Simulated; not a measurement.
Take a crystal in which Pb has been replaced by Sn on all its sites, with the cell rescaled by a rough guess (in some cases also distorted within its space group) and nothing relaxed:

```
CELL_PARAMETERS angstrom
4.90096 0.00000 0.00000
0.00000 4.90096 0.00000
0.00000 0.00000 4.90096
ATOMIC_POSITIONS crystal
Y 0.00000 0.00000 0.00000
Sn 0.00000 0.50000 0.50000
Sn 0.50000 0.00000 0.50000
Sn 0.50000 0.50000 0.00000
```

Level of theory: DFT PBEsol, scalar-relativistic, plane waves, PAW.

Plane waves to 420 eV, a k mesh through Γ of 10×10×10 on the computed 4-atom cell and Gaussian smearing (0.10 eV); no spin polarisation.

(1) What pressure does the cell carry?

(2) Is it a metal on this mesh?

(3) What is its energy against the elements in their standard states?

Results:

(1) The pressure is -7.3 GPa (positive in compression), so the cell would contract.

(2) Yes, a band crosses the Fermi level.

(3) -0.385 eV/atom at this unrelaxed geometry, with the elements in the same functional.

Time and hardware: 3 timed runs behind this (inputs of 2 to 4 atoms) needed 1.7 to 24 s of wall time each, on 1 to 4 threads (processor not recorded). Among them: PBEsol single point, 11 s on one thread. The program was a development build.
